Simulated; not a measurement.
# Ge: energy over volume and cell shape

A grid of calculations on Ge (Fd-3m, No. 227; 2 atoms in the cell), to see where the energy is lowest and how it rises around there.

Method: DFT PBE, scalar-relativistic, plane waves, PAW.

17 further runs of the same task are left out: 17 set aside as unsound or not needed.

**1. The system as given**

It takes space group Fd-3m (No. 227, cubic). The conventional cell has a = 5.761 Å, b = 5.761 Å, c = 5.761 Å, α = 90.00°, β = 90.00°, γ = 90.00°. Ge (site symmetry -43m) is surrounded by 4 Ge at 2.49 Å.

As a file:

```cif
data_structure
_symmetry_space_group_name_H-M 'Fd-3m:1'
_symmetry_Int_Tables_number 227
_cell_length_a 5.7611
_cell_length_b 5.7611
_cell_length_c 5.7611
_cell_angle_alpha 90.000
_cell_angle_beta 90.000
_cell_angle_gamma 90.000
_cell_volume 191.21
loop_
_atom_site_label
_atom_site_type_symbol
_atom_site_symmetry_multiplicity
_atom_site_Wyckoff_symbol
_atom_site_fract_x
_atom_site_fract_y
_atom_site_fract_z
_atom_site_occupancy
Ge1 Ge 8 a 0.50000 0.00000 0.50000 1
```

It is the result of an earlier relaxation at this level (volume 23.90 Å³/atom; gap on the mesh: none (metal)).

**3. Setting up the map**

The energy is mapped over volume and the cell's shape.

The axes are (1) volume per atom: 7 values from 21.03 to 26.77 Å³; (2) c/a of the conventional cell: 7 values from 0.834 to 1.200.

Nothing else is relaxed (symmetry fixes all fractional coordinates). Energies count from the relaxed crystal. Points are written as (first, second).

(The set-up runs are not shown.)

**4. Point (24.86 Å³, 1.200)**

Contents of input.yaml:

```yaml
crystal:
  lattice:
    - [0.0, 2.746654828, 3.2948871316]
    - [2.746654828, 0.0, 3.2948871316]
    - [2.746654828, 2.746654828, 0.0]
  atoms:
    - { symbol: Ge, position: [0.5, 0.5, 0.5] }
    - { symbol: Ge, position: [0.75, 0.75, 0.75] }
basis:
  ecutwfc: 420
kpoints:
  mp_grid: { grid: [14, 14, 14] }
hamiltonian:
  xc: pbe
scf:
  occupations: { method: gaussian, width: 0.15 }
output:
  forces: true
  stress: true
  eigenvalues: true
```

Run with:

```sh
$ dft run input.yaml --threads 1 --pin off --max-ram 2048MiB --backend cpu --events-out ev --progress --plain --runs-dir out
```

The session goes on with these runs: the other points that were computed.

What does the calculation give? Wanted: lowest point; highest computed point; pressure.

As calculated:

| quantity | value |
| --- | --- |
| lowest point | (23.90 Å³, 1.000), 0 meV/atom |
| highest computed point | (21.03 Å³, 1.200), 206 meV/atom above the lowest |
| pressure (GPa) | −5.0 at (26.77 Å³, 1.000) to 10.3 at (21.03 Å³, 1.000); 0.0 at the lowest point |
| time for all points | 4.9 min on 1 thread, shared host |

The lowest computed point is at (23.90 Å³, 1.000), which is the relaxed crystal itself. The grid shows no other well, apart from its symmetry copies. The highest computed point, (21.03 Å³, 1.200), lies 206 meV/atom above the lowest. Round the minimum the two coordinates are nearly uncoupled. The gap closes in part of the range. Ge is measured to have a gap, so the metal found with PBE is a failure of that level.

**Sources of the measured values.**

The values are for bulk germanium in the cubic diamond structure (Fd-3m); all but the Raman line are taken from reference works and serve as general guides rather than fine tests. The room-temperature lattice constant is 0.5658 nm [5] and the density at 298 K is 5.3234 g/cm³ [6]; the two agree to within 0.1%. At room temperature the linear thermal expansion coefficient is 5.8 × 10⁻⁶ /K and the specific heat is 0.31 J/(g K) [7]. The room-temperature elastic constants are C11 = 1.289, C12 = 0.483 and C44 = 0.671, in units of 10¹² dyn/cm² [3]. Coherent inelastic neutron scattering at room temperature puts the zone-centre optical phonon at 9.02 ± 0.02 THz [1]. Micro-Raman scattering with 488 nm excitation gives 301 cm⁻¹ for the same mode in a bulk reference sample [8], which agrees within the neutron uncertainty. At X the neutron frequencies are 2.38 ± 0.02 THz (TA), 7.14 ± 0.02 THz (the degenerate LA/LO mode) and 8.17 ± 0.03 THz (TO) [1]. At L they are 1.87 ± 0.02 THz (TA), 6.63 ± 0.04 THz (LA), 7.27 ± 0.02 THz (the optical mode of L1 symmetry) and 8.55 ± 0.03 THz (TO) [1].

The fundamental gap is indirect, from Γ8 to L6, and magnetotransmission at 1.5 K gives 0.744 ± 0.001 eV [4]. The 1S indirect exciton, measured at 2.1 and 5.1 K, lies at 0.74046 ± 0.00003 eV [4], lower by the exciton binding energy of roughly 4 meV, so it is not itself the band gap. The direct gap at Γ, from magnetoabsorption, is 0.898 ± 0.001 eV at 1.5 K and 0.805 ± 0.001 eV at 293 K [4], a fall of 0.093 eV on warming. Electroreflectance at 10 K gives a valence-band spin-orbit splitting of 0.297 eV [4]. A static calculation without spin-orbit coupling misses the rise of the valence-band top by a third of this splitting, about 0.1 eV, as well as the zero-point lowering of the gaps, and both omissions make its gaps larger. The pressure coefficients are 5 × 10⁻⁶ eV cm²/kgf for the indirect gap and 12 × 10⁻⁶ eV cm²/kgf for the direct gap [9], or about 0.05 and 0.12 eV/GPa. The static dielectric constant at room temperature is 16.0 [7].

Cyclotron and magnetophonon resonance over 30–100 K give electron masses at the L minimum of 0.0807 ± 0.0008 m0 (transverse) and 1.57 ± 0.03 m0 (longitudinal) [2]. At 30 K the electron mass at Γ is 0.0380 ± 0.0005 m0 from piezomagnetoreflectance, and the split-off hole mass is 0.095 ± 0.007 m0 from piezomagnetoabsorption [2]. Cyclotron resonance at 4 K, with the field along [100], [110] and [111] in turn, gives heavy-hole masses of 0.284 ± 0.001, 0.352 ± 0.004 and 0.376 ± 0.001 m0, and light-hole masses of 0.0438 ± 0.0003, 0.0430 ± 0.0003 and 0.0426 ± 0.0002 m0 [2]. These hole masses describe orbits around the field direction, not the band curvature along it.

Sources

[1] a printed reference work, on heat capacities and phonon frequencies of group IV semiconductors
[2] a printed reference work, on effective masses and transport in group IV semiconductors
[3] a printed reference work, on silicon and semiconductor properties for mechanical sensors
[4] a printed reference work, on band gaps and excitons of Group IV semiconductors
[5] a printed reference work, on introduction to compound semiconductors and their properties
[6] a printed reference work, on unit conversions and silicon and germanium properties
[7] a printed reference work, on semiconductor property tables for germanium, silicon, gallium arsenide
[8] "Defect-free high Sn-content GeSn on insulator grown by rapid melting growth" (2016, doi:10.1038/srep38386)
[9] a printed reference work, on pressure dependence of semiconductor energy gaps

Hardware for the timed run behind this: one thread of Intel Xeon 6975P-C (Granite Rapids). The machine was shared with other jobs. The program was a development build.
